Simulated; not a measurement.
# Bi2TeSe2 (Skippenite) (R-3m): notebook

One crystal, Bi2TeSe2 (Skippenite), is run at these levels: revPBE+D3(BJ), revPBE+D4; tasks: relaxation of cell and atoms.

Program: an electronic-structure code. These are calculated values, not measurements. Logs are shortened: lines on timing, memory, paths and dates and some standing lists are left out, and cuts for length are marked.

### Step 1. Starting point

The structure is trigonal, space group R-3m (No. 166). Conventional cell: a = 4.183 Å, b = 4.183 Å, c = 29.137 Å, α = 90.00°, β = 90.00°, γ = 120.00°. Around Bi (site symmetry 3m) lie 3 Se at 2.93 Å and 3 Te at 3.06 Å. Around Te (site symmetry -3m) lie 6 Bi at 3.06 Å. Se (site symmetry 3m) is surrounded by 3 Bi at 2.93 Å.

### Step 2. Relaxation of cell and atoms, revPBE+D3(BJ)

Input file input.yaml:

```yaml
crystal:
  lattice:
    - [2.0915, 1.207528088, 9.7123333333]
    - [-2.0915, 1.207528088, 9.7123333333]
    - [0.0, -2.415056176, 9.7123333333]
  atoms:
    - { symbol: Bi, position: [0.60194, 0.60194, 0.60194] }
    - { symbol: Bi, position: [0.39806, 0.39806, 0.39806] }
    - { symbol: Te, position: [0.0, 0.0, 0.0] }
    - { symbol: Se, position: [0.7884, 0.7884, 0.7884] }
    - { symbol: Se, position: [0.2116, 0.2116, 0.2116] }
hamiltonian:
  xc: revpbe
  pseudopotentials: { kind: paw }
  dispersion: d3bj
kpoints:
  mp_grid: { grid: [7, 7, 7] }
scf:
  occupations: { method: fermi_dirac, width: 0.05 }
output:
  forces: true
  stress: true
  eigenvalues: true
relax:
  f_tol: 0.01
  max_steps: 40
  cell: { stress_tol: 0.05 }
```

Potentials or basis: built-in PAW.

Command:

```sh
> dft run input.yaml --threads 2 --pin off --max-ram 5632MiB --backend cpu --events-out ev --progress --plain --runs-dir out
```

The log of the run:

```text
Warning: RAYON_NUM_THREADS=2 ignored (pool sized by the plan → 2); use --threads N
basis.fft_grid_basis auto: the FFT boxes are laid along the combinations [[1, 0, -1], [0, 1, -1], [0, 0, 1]] of the cell's own vectors, 4.183, 4.183 and 10.008 Å long. The dense box has 30×30×72 points. Along the cell's own vectors, as sized, it would have 72×72×72, 5.76 times as many. Of the 12 symmetry operations that the crystal satisfies within crystal.symmetry.tolerance (time reversal apart; of a slab, those that keep its plane) the dense box along the cell's own vectors carries 12, and the one as laid loses 8 of those. basis.fft_grid_basis: typed keeps the cell's own vectors: state it where this run's energies or levels are differenced outside the engine with another run's, or held beside a run that keeps those vectors.
Engine: dft, aarch64-unknown-linux-gnu
Pseudopotentials: kind: paw
Pseudopotential: Bi, paw, valence charge 15, recommended cutoff 420 eV (normal), Bi.paw
Pseudopotential: Te, paw, valence charge 16, recommended cutoff 420 eV (normal), Te.paw
Pseudopotential: Se, paw, valence charge 16, recommended cutoff 420 eV (normal), Se.paw
Functional definition: revPBE
  parameter kappa = 1.245
  parameter beta = 0.06672455060314922
  exchange = pbe_x(kappa = kappa, mu = beta*pi^2/3)
  correlation = pbe_c(beta = beta)
Crystal: 5 atoms, lattice volume = 147.174 Å³
Basis set: ecut = 420 eV, 2835 PW (Γ), FFT grids on a1−a3, a2−a3, a3, exchange–correlation on 60×60×144 points (8 copies of the dense FFT grid, shifted against one another)
Bands: 47, of which v1, the nominal top of the filled ones, is band 39 counted from 1 (38 counted from 0)
Symmetry: 12 space group operations
Space group: R-3m (ITA 166), of the structure as read, at distance tolerance 5.3e-5 Å
k-points: 44 of 343
Non-local potential: Bi, projectors of the file, l = 0: 2, l = 1: 2, l = 2: 2, l = 3: 2
Non-local potential: Te, projectors of the file, l = 0: 2, l = 1: 2, l = 2: 2, l = 3: 2
Non-local potential: Se, projectors of the file, l = 0: 2, l = 1: 2, l = 2: 3, l = 3: 1
PAW form: soft (Blöchl's): semilocal exchange-correlation on the pseudo side does not see the compensation charge
PAW frozen core: Bi, regenerated for the run's functional, and the local potential with it (the file was generated under x = pbe(κ = 0.804, μ = 0.2195149727645171), c = pbe(β = 0.06672455060314922))
PAW frozen core: Te, regenerated for the run's functional, and the local potential with it (the file was generated under x = pbe(κ = 0.804, μ = 0.2195149727645171), c = pbe(β = 0.06672455060314922))
PAW frozen core: Se, regenerated for the run's functional, and the local potential with it (the file was generated under x = pbe(κ = 0.804, μ = 0.2195149727645171), c = pbe(β = 0.06672455060314922))
PAW one-centre angular grid: Bi, 590 points (default); XC on 64 Gauss nodes
PAW one-centre angular grid: Te, 590 points (default); XC on 64 Gauss nodes
PAW one-centre angular grid: Se, 590 points (default); XC on 64 Gauss nodes
Initial density: superposition of atomic densities (neutral atoms: chi_scale 0, normalization atom), corrected by the library's trained network
Initial wavefunctions: pseudopotential atomic-orbital guess
Functional: x = revpbe(κ = 1.245, μ = 0.2195149727645171), c = pbe(β = 0.06672455060314922)
SCF iter   1: F=—  HF=-42753.315460 eV  |F-HF|=—  |Δ(HF+E_count)|=         —  Δρ=1.87e-3  dr2=4.88e-3  ethr=1.77e-3  ⟨swp⟩=8.6  Hψ=8826  notcnv=0  defer=10
preconditioner: auto → Resta (q_TF=auto, 2.454 Å⁻¹)  ε∞=4.1  [insulator: Δε(μ)=0.539 eV  Ē_g=9.157 eV  σ=0.050 eV  W_gap=0.99  n_scr=42 (ndim 8)  ℏωp=16.2 eV  f_vac=0.036  D(μ)=0.00/eV (n_scr^D=0)  ε∞_Penn≈4.1]
SCF iter   2: F=—  HF=-42753.313435 eV  |F-HF|=—  |Δ(HF+E_count)|=   2.03e-3  Δρ=8.14e-4  dr2=1.77e-3  ethr=6.26e-6  ⟨swp⟩=2.3  Hψ=4182  notcnv=0  defer=33
SCF iter   3: F=—  HF=-42753.313703 eV  |F-HF|=—  |Δ(HF+E_count)|=   2.67e-4  Δρ=5.27e-4  dr2=5.25e-4  ethr=2.27e-6  ⟨swp⟩=2.0  Hψ=2310  notcnv=0  defer=33
SCF iter   4: F=—  HF=-42753.313902 eV  |F-HF|=—  |Δ(HF+E_count)|=   1.99e-4  Δρ=1.70e-4  dr2=7.36e-5  ethr=6.73e-7  ⟨swp⟩=2.0  Hψ=2494  notcnv=0  defer=33
SCF iter   5: F=—  HF=-42753.313941 eV  |F-HF|=—  |Δ(HF+E_count)|=   3.87e-5  Δρ=5.53e-5  dr2=5.95e-6  ethr=9.43e-8  ⟨swp⟩=2.0  Hψ=2621  notcnv=0  defer=33
SCF iter   6: F=—  HF=-42753.313952 eV  |F-HF|=—  |Δ(HF+E_count)|=   1.10e-5  Δρ=1.87e-5  dr2=7.06e-7  ethr=7.63e-9  ⟨swp⟩=2.0  Hψ=3051  notcnv=0  defer=33
SCF iter   7: F=—  HF=-42753.313953 eV  |F-HF|=—  |Δ(HF+E_count)|=   1.68e-6  Δρ=6.07e-6  dr2=1.11e-7  ethr=9.06e-10  ⟨swp⟩=2.0  Hψ=3723  notcnv=0  defer=33
SCF iter   8: F=-42753.313954 eV  HF=-42753.313953 eV  |F-HF|=6.09e-8  |Δ(HF+E_count)|=   2.48e-7  Δρ=2.32e-6  dr2=1.01e-8  ethr=1.28e-10  ⟨swp⟩=10.7  Hψ=9287  notcnv=0
SCF 1 converged in 8 iterations: F = -42753.313954 eV  dr2 = 1.01e-8
relax step   1: F+E_penalty+E_count = -42753.31395355 eV  Δ(F+E_penalty+E_count) = +0.000e0 eV  max|allowed force component| = 1.850e0 eV/Å  Δτ_max = 0.0000 Å  P = +1.333 GPa  Ω = 147.174 Å³  (8 SCF iters, dr2 threshold 1.00e-7 eV, accepted)
Crystal: 5 atoms, lattice volume = 150.229 Å³
Basis set: ecut = 420 eV, 2901 PW (Γ), FFT grids on a1−a3, a2−a3, a3, exchange–correlation on 60×60×144 points (8 copies of the dense FFT grid, shifted against one another)
Initial density: handed on by an earlier stage of this run
Initial wavefunctions: those handed on with the density
[... 56 lines left out ...]
SCF iter   2: F=—  HF=-42753.688829 eV  |F-HF|=—  |Δ(HF+E_count)|=   5.36e-6  Δρ=8.49e-5  dr2=9.89e-6  ethr=6.30e-8  ⟨swp⟩=1.0  Hψ=2069  notcnv=0
SCF iter   3: F=—  HF=-42753.688828 eV  |F-HF|=—  |Δ(HF+E_count)|=   1.48e-7  Δρ=3.46e-5  dr2=3.73e-6  ethr=1.27e-8  ⟨swp⟩=2.5  Hψ=2960  notcnv=0
SCF iter   4: F=—  HF=-42753.688829 eV  |F-HF|=—  |Δ(HF+E_count)|=   3.68e-7  Δρ=9.86e-6  dr2=2.44e-7  ethr=4.79e-9  ⟨swp⟩=2.7  Hψ=3820  notcnv=0
SCF iter   5: F=-42753.688829 eV  HF=-42753.688829 eV  |F-HF|=2.01e-8  |Δ(HF+E_count)|=   1.14e-7  Δρ=3.80e-6  dr2=2.43e-8  ethr=7.08e-11  ⟨swp⟩=6.4  Hψ=9268  notcnv=0
SCF 6 converged in 5 iterations: F = -42753.688829 eV  dr2 = 2.43e-8
relax step   6: F+E_penalty+E_count = -42753.68882900 eV  Δ(F+E_penalty+E_count) = -1.297e-4 eV  max|allowed force component| = 5.600e-4 eV/Å  Δτ_max = 0.0034 Å  P = -0.001 GPa  Ω = 145.971 Å³  energy of the carried Pulay correction = +1.897e-4 eV  (5 SCF iters, dr2 threshold 5.53e-8 eV, accepted)
Initial wavefunctions: pseudopotential atomic-orbital guess (no wavefunctions were taken with the density)
iter 1 solved again at ethr=1.94e-7 eV; its pass at ethr=3.10e-3 eV (dr2=1.52e-4 eV) is discarded
SCF iter   1: F=—  HF=-42753.686933 eV  |F-HF|=—  |Δ(HF+E_count)|=         —  Δρ=2.39e-4  dr2=1.89e-6  ethr=1.94e-7  ⟨swp⟩=4.0  Hψ=14933  notcnv=0
SCF iter   2: F=—  HF=-42753.688209 eV  |F-HF|=—  |Δ(HF+E_count)|=   1.28e-3  Δρ=1.21e-4  dr2=4.79e-7  ethr=2.42e-9  ⟨swp⟩=2.0  Hψ=3207  notcnv=0
SCF iter   3: F=—  HF=-42753.688642 eV  |F-HF|=—  |Δ(HF+E_count)|=   4.33e-4  Δρ=1.09e-5  dr2=5.91e-8  ethr=6.14e-10  ⟨swp⟩=2.0  Hψ=3208  notcnv=0
SCF iter   4: F=—  HF=-42753.688645 eV  |F-HF|=—  |Δ(HF+E_count)|=   3.17e-6  Δρ=2.14e-6  dr2=1.13e-8  ethr=7.58e-11  ⟨swp⟩=2.0  Hψ=3783  notcnv=0
SCF iter   5: F=—  HF=-42753.688645 eV  |F-HF|=—  |Δ(HF+E_count)|=   6.61e-8  Δρ=7.35e-7  dr2=1.57e-9  ethr=1.45e-11  ⟨swp⟩=2.0  Hψ=2454  notcnv=0
SCF iter   6: F=—  HF=-42753.688645 eV  |F-HF|=—  |Δ(HF+E_count)|=   2.69e-9  Δρ=3.71e-7  dr2=4.03e-10  ethr=2.02e-12  ⟨swp⟩=2.0  Hψ=2688  notcnv=0
SCF iter   7: F=-42753.688645 eV  HF=-42753.688645 eV  |F-HF|=2.91e-11  |Δ(HF+E_count)|=  8.44e-10  Δρ=1.01e-7  dr2=3.24e-11  ethr=1.00e-12  ⟨swp⟩=4.2  Hψ=8879  notcnv=0
SCF 7 converged in 7 iterations: F = -42753.688645 eV  dr2 = 3.24e-11
relax step   7: F+E_penalty+E_count = -42753.68864483 eV  Δ(F+E_penalty+E_count) = +1.842e-4 eV  max|allowed force component| = 5.261e-4 eV/Å  Δτ_max = 0.0000 Å  P = -0.001 GPa  Ω = 145.971 Å³  stress off target by 3.95e-3 GPa  SCF on the basis re-selected at this cell (its energy is not comparable with the rows above)  (7 SCF iters)
basis re-selected at this cell: Δ(F+E_penalty+E_count) = +1.842e-4 eV, ΔP = -0.001 GPa vs the last step (what re-selecting the basis moved, of the pressure what is left beyond the Pulay correction that the steps carried, after the strain that the cell walked since its last selection, with what the two solves' SCF thresholds leave and, on support functions, any second-order correction that the steps lacked; it is no measure of the basis error at this ecutwfc). This SCF's stress stands 3.95e-3 GPa from its target on what of the cell is left free (relax.cell.stress_tol is 5.00e-2 GPa) and its largest allowed force component is 5.26e-4 eV/Å (relax.f_tol is 1.00e-2 eV/Å): within both
SCF converged after 7 iterations
Free energy (F): -42753.688645 eV
Harris-Foulkes:  -42753.688645 eV  (|F-HF|=2.91e-11)
Internal energy: -42753.688611 eV  (E = F + TS)
E sigma→0 (E₀):  -42753.688628 eV
Entropy (-TS):   -0.000033 eV (-0.007 meV/atom)
Fermi energy:    9.992822 eV
--- Per-component energies (eV) ---
  E_band       = -1181.020700
  E_kinetic    = 1020.580157
  E_local      = -9013.027684  (includes V_loc(G=0)·N_el)
  E_nonlocal   = -381.024946
  E_hartree    = 4146.710702
  E_xc         = -637.979987
  E_vxc        = -590.842494  (∫ρ·V_xc dr)
  E_paw        = -29846.729966  (= ΣΔE_a)
  E_vpaw       = -510.125330  (= ΣTr[D̂ρ^β])
  E_aug_tail   = -0.002113  (compensation charges beyond the density's cutoff)
  E_ewald      = -8037.806529
  E_disp       = -4.067676  (pairwise vdW)
  E_core_change = -0.340570  (= ΣΔE_core)
  E_smearing   = -0.000033  (= −TS)
  E_closure    = 0.000000  (closes the sum)
  Σ components = -42753.688645   (vs F -42753.688645, Δ=0.00e0)
--- Forces (eV/Å), atoms counted from 1 ---
  atom   1  Bi     0.00000000    -0.00000000    -0.00028149
  atom   2  Bi     0.00000000     0.00000000     0.00028149
  atom   3  Te    -0.00000000     0.00000000    -0.00000000
  atom   4  Se    -0.00000000    -0.00000000    -0.00052614
  atom   5  Se     0.00000000     0.00000000     0.00052614
  max |Σ_I F_I| component: 1.16e-18 eV/Å
--- Stress (GPa, compression-positive) ---
       -0.003954       0.000000      -0.000000
        0.000000      -0.003954       0.000000
       -0.000000       0.000000       0.003415
  P = ⅓ Tr σ = -0.0015 GPa (-0.015 kbar)
--- Band table (eV; the first three rows and the last of 44) ---
  k-point 0: bands = ["-37.7418", "-37.7418", "-37.7413", "-37.7413", "-37.7340", "-37.7340", "-37.7327", "-37.7327", "-37.7303", "-37.7296", "-26.7260", "-26.7145", "-26.7145", "-26.6690", "-26.6690", "-13.4893", "-13.4893", "-13.4877", "-13.4877", "-13.4832", "-13.4812", "-13.4724", "-13.4724", "-13.4717", "-13.4717", "-4.5705", "-3.8692", "-2.3045", "0.1503", "1.3360", "7.4690", "7.5006", "7.5539", "7.5539", "7.8791", "7.8791", "8.9538", "8.9538", "9.7244", "10.2778", "10.8108", "10.8108", "12.0158", "12.3108", "12.3108", "14.7486", "16.2965"]
  k-point 1: bands = ["-37.7418", "-37.7417", "-37.7413", "-37.7413", "-37.7340", "-37.7340", "-37.7327", "-37.7326", "-37.7302", "-37.7296", "-26.7258", "-26.7146", "-26.7145", "-26.6689", "-26.6686", "-13.4920", "-13.4902", "-13.4858", "-13.4841", "-13.4805", "-13.4788", "-13.4744", "-13.4734", "-13.4726", "-13.4713", "-4.3938", "-3.7217", "-2.1688", "0.0067", "1.1410", "6.4316", "6.5141", "7.1370", "7.4905", "7.7825", "8.3426", "8.7164", "8.7259", "9.0571", "11.0680", "11.4453", "11.5139", "11.8545", "12.2113", "12.8649", "14.5090", "15.3141"]
  k-point 2: bands = ["-37.7418", "-37.7417", "-37.7413", "-37.7411", "-37.7341", "-37.7339", "-37.7329", "-37.7326", "-37.7301", "-37.7297", "-26.7254", "-26.7149", "-26.7146", "-26.6689", "-26.6677", "-13.4992", "-13.4969", "-13.4808", "-13.4804", "-13.4786", "-13.4781", "-13.4729", "-13.4706", "-13.4693", "-13.4685", "-3.8955", "-3.3335", "-1.8196", "-0.4795", "0.5757", "5.2833", "5.9347", "6.4246", "6.6511", "7.1179", "7.4912", "8.6486", "8.7569", "9.1965", "10.9175", "11.4637", "11.5731", "12.6992", "12.9916", "13.7168", "14.2077", "15.8892"]
  k-point 43: bands = ["-37.7418", "-37.7417", "-37.7413", "-37.7413", "-37.7340", "-37.7340", "-37.7327", "-37.7326", "-37.7302", "-37.7296", "-26.7258", "-26.7146", "-26.7145", "-26.6689", "-26.6686", "-13.4920", "-13.4902", "-13.4857", "-13.4841", "-13.4801", "-13.4792", "-13.4745", "-13.4733", "-13.4726", "-13.4713", "-4.2616", "-3.9703", "-1.8293", "-0.4396", "1.3761", "6.2232", "6.9948", "7.2381", "7.4267", "7.5557", "7.8995", "8.7010", "8.9639", "9.4574", "10.4820", "11.1231", "11.5189", "12.2135", "12.5115", "12.9626", "14.8077", "15.4831"]
--- Relaxed structure (6 steps of the walk, 6 accepted, 1 SCFs on fresh bases) ---
  F+E_penalty+E_count = -42753.68864483 eV   max|allowed force component| = 5.261e-4 eV/Å   (the final SCF, on the basis selected at the relaxed cell)
  cell:  # Å, volume = 145.9706 Å³
    - [2.1047870295397306, 1.2151993580915954, 9.511706710881583]
    - [-2.1047870295397306, 1.2151993580915954, 9.511706710881583]
    - [5.895269024533182e-34, -2.4303987161831926, 9.511706710881583]
  atoms:
    - { symbol: Bi, position: [0.5932148683906481, 0.5932148683906481, 0.5932148683906481] }
    - { symbol: Bi, position: [0.4067851316093519, 0.4067851316093519, 0.4067851316093519] }
    - { symbol: Te, position: [5.715531924849681e-19, 5.715531924849681e-19, 5.715531924849676e-19] }
    - { symbol: Se, position: [0.7935195739620631, 0.7935195739620631, 0.793519573962063] }
    - { symbol: Se, position: [0.2064804260379368, 0.2064804260379368, 0.20648042603793676] }
```

Run time: 62 s. Hardware: 2 threads of Arm Neoverse V2, shared host; peak memory 0.6 GiB.

What came out:

```
Free energy                            : -42753.6886 eV
Relaxed volume                         : 29.19 Å³/atom
Relaxed cell                           : a = 9.817 Å, b = 9.817 Å, c = 9.817 Å, α = 24.76°, β = 24.76°, γ = 24.76°
Space group after relaxing (to 0.05 Å) : R-3m (No. 166)
Energy gained by relaxing              : 74.9 meV/atom
Ionic steps                            : 7
Pressure after relaxing                : 0.0 GPa
Band gap on the k mesh                 : 0.55 eV, direct
```

Step by step:
| step | energy change (eV) | largest force (eV/Å) | volume (Å³) |
| --- | --- | --- | --- |
| 1 | 0.0000 | 1.8496 | 147.17 |
| 2 | -0.3176 | 0.4600 | 150.23 |
| 3 | -0.3656 | 0.1161 | 144.37 |
| 4 | -0.3740 | 0.0408 | 146.52 |
| 5 | -0.3747 | 0.0297 | 145.84 |
| 6 | -0.3749 | 0.0006 | 145.97 |
| 7 | -0.3747 | 0.0005 | 145.97 |

Final structure:
```yaml
crystal:
  lattice:
    - [2.10479, 1.21520, 9.51171]
    - [-2.10479, 1.21520, 9.51171]
    - [0.00000, -2.43040, 9.51171]
  atoms:
    - { symbol: Bi, position: [0.59321, 0.59321, 0.59321] }
    - { symbol: Bi, position: [0.40679, 0.40679, 0.40679] }
    - { symbol: Te, position: [0.00000, 0.00000, 0.00000] }
    - { symbol: Se, position: [0.79352, 0.79352, 0.79352] }
    - { symbol: Se, position: [0.20648, 0.20648, 0.20648] }
```

Caveat: odd divisions of the mesh miss points on the zone boundary, where band edges often lie, so the gap on the mesh can be too wide; the plane-wave basis is chosen anew once the cell has moved, so the energies of steps on either side of that aren't comparable; spin-orbit coupling is left out, which as a rule narrows the gap of such compounds by several tenths of an eV; the PAW data sets come from PBE, with cores solved anew for the run's functional, which leaves a small shift of forces and pressure. A k mesh can miss the band edges.

(Continued in part 2 of 2.)
